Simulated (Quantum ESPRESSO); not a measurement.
A run of Quantum ESPRESSO 7.5:

File pw.in:

```
&CONTROL
  calculation = 'scf'
  prefix = 'pwscf'
  outdir = './tmp'
  pseudo_dir = './pseudo'
  tprnfor = .true.
  tstress = .true.
  disk_io = 'low'
/
&SYSTEM
  ibrav = 0
  nat = 4
  ntyp = 2
  ecutwfc = 45
  ecutrho = 360
  nbnd = 19
  occupations = 'smearing'
  smearing = 'fd'
  degauss = 0.00367493
/
&ELECTRONS
  conv_thr = 8d-10
  electron_maxstep = 120
  mixing_beta = 0.5
/
ATOMIC_SPECIES
Sb   121.7600 sb_pbesol_v1.4.uspp.F.UPF
Li     6.9400 li_pbesol_v1.4.uspp.F.UPF
CELL_PARAMETERS angstrom
   0.0000000000    3.2724613356    3.2724613356
   3.2724613356    0.0000000000    3.2724613356
   3.2724613356    3.2724613356    0.0000000000
ATOMIC_POSITIONS crystal
Sb     0.0000000000    0.0000000000    0.0000000000
Li     0.2500000000    0.2500000000    0.2500000000
Li     0.7500000000    0.7500000000    0.7500000000
Li     0.5000000000    0.5000000000    0.5000000000
K_POINTS automatic
7 7 7 0 0 0
```

The input bands.in:

```
&CONTROL
  calculation = 'bands'
  prefix = 'pwscf'
  outdir = './tmp'
  pseudo_dir = './pseudo'
  disk_io = 'low'
  verbosity = 'high'
/
&SYSTEM
  ibrav = 0
  nat = 4
  ntyp = 2
  ecutwfc = 45
  ecutrho = 360
  nbnd = 19
  occupations = 'smearing'
  smearing = 'fd'
  degauss = 0.00367493
/
&ELECTRONS
  conv_thr = 1d-08
  electron_maxstep = 120
  mixing_beta = 0.5
  diago_full_acc = .true.
  startingwfc = 'random'
/
ATOMIC_SPECIES
Sb   121.7600 sb_pbesol_v1.4.uspp.F.UPF
Li     6.9400 li_pbesol_v1.4.uspp.F.UPF
CELL_PARAMETERS angstrom
   0.0000000000    3.2724613356    3.2724613356
   3.2724613356    0.0000000000    3.2724613356
   3.2724613356    3.2724613356    0.0000000000
ATOMIC_POSITIONS crystal
Sb     0.0000000000    0.0000000000    0.0000000000
Li     0.2500000000    0.2500000000    0.2500000000
Li     0.7500000000    0.7500000000    0.7500000000
Li     0.5000000000    0.5000000000    0.5000000000
K_POINTS crystal
60
 0.0000000000  0.0000000000  0.0000000000 1
 0.0625000000  0.0000000000  0.0625000000 1
 0.1250000000  0.0000000000  0.1250000000 1
 0.1875000000  0.0000000000  0.1875000000 1
 0.2500000000  0.0000000000  0.2500000000 1
 0.3125000000  0.0000000000  0.3125000000 1
 0.3750000000  0.0000000000  0.3750000000 1
 0.4375000000  0.0000000000  0.4375000000 1
 0.5000000000  0.0000000000  0.5000000000 1
 0.5000000000  0.0625000000  0.5625000000 1
 0.5000000000  0.1250000000  0.6250000000 1
 0.5000000000  0.1875000000  0.6875000000 1
 0.5000000000  0.2500000000  0.7500000000 1
 0.4375000000  0.3125000000  0.7500000000 1
 0.3750000000  0.3750000000  0.7500000000 1
 0.3375000000  0.3375000000  0.6750000000 1
 0.3000000000  0.3000000000  0.6000000000 1
 0.2625000000  0.2625000000  0.5250000000 1
 0.2250000000  0.2250000000  0.4500000000 1
 0.1875000000  0.1875000000  0.3750000000 1
 0.1500000000  0.1500000000  0.3000000000 1
 0.1125000000  0.1125000000  0.2250000000 1
 0.0750000000  0.0750000000  0.1500000000 1
 0.0375000000  0.0375000000  0.0750000000 1
 0.0000000000  0.0000000000  0.0000000000 1
 0.0625000000  0.0625000000  0.0625000000 1
 0.1250000000  0.1250000000  0.1250000000 1
 0.1875000000  0.1875000000  0.1875000000 1
 0.2500000000  0.2500000000  0.2500000000 1
 0.3125000000  0.3125000000  0.3125000000 1
 0.3750000000  0.3750000000  0.3750000000 1
 0.4375000000  0.4375000000  0.4375000000 1
 0.5000000000  0.5000000000  0.5000000000 1
 0.5250000000  0.4500000000  0.5250000000 1
 0.5500000000  0.4000000000  0.5500000000 1
 0.5750000000  0.3500000000  0.5750000000 1
 0.6000000000  0.3000000000  0.6000000000 1
 0.6250000000  0.2500000000  0.6250000000 1
 0.5833333333  0.2500000000  0.6666666667 1
 0.5416666667  0.2500000000  0.7083333333 1
 0.5000000000  0.2500000000  0.7500000000 1
 0.5000000000  0.2857142857  0.7142857143 1
 0.5000000000  0.3214285714  0.6785714286 1
 0.5000000000  0.3571428571  0.6428571429 1
 0.5000000000  0.3928571429  0.6071428571 1
 0.5000000000  0.4285714286  0.5714285714 1
 0.5000000000  0.4642857143  0.5357142857 1
 0.5000000000  0.5000000000  0.5000000000 1
 0.4821428571  0.4821428571  0.5357142857 1
 0.4642857143  0.4642857143  0.5714285714 1
 0.4464285714  0.4464285714  0.6071428571 1
 0.4285714286  0.4285714286  0.6428571429 1
 0.4107142857  0.4107142857  0.6785714286 1
 0.3928571429  0.3928571429  0.7142857143 1
 0.3750000000  0.3750000000  0.7500000000 1
 0.6250000000  0.2500000000  0.6250000000 1
 0.5937500000  0.1875000000  0.5937500000 1
 0.5625000000  0.1250000000  0.5625000000 1
 0.5312500000  0.0625000000  0.5312500000 1
 0.5000000000  0.0000000000  0.5000000000 1
```

Potentials or basis: GBRV 1.5 PBEsol.

Run with:

```console
$ OMP_NUM_THREADS=1 mpirun -n 2 pw.x -nk 2 -in pw.in > pw.out
$ OMP_NUM_THREADS=1 mpirun -n 2 pw.x -nk 2 -in bands.in > bands.out
```

Hardware: 2 MPI ranks on Intel(R) Xeon(R) 6975P-C (Granite Rapids), on a shared host.

Q: How long does it take, and how much memory?

A: Wall time 25 s on 2 MPI ranks on Intel(R) Xeon(R) 6975P-C (Granite Rapids), on a shared host, peak memory 0.34 GiB a rank. Counts: scf iterations 9, k pools 2, bands 19, k points 20, g dense 54313.
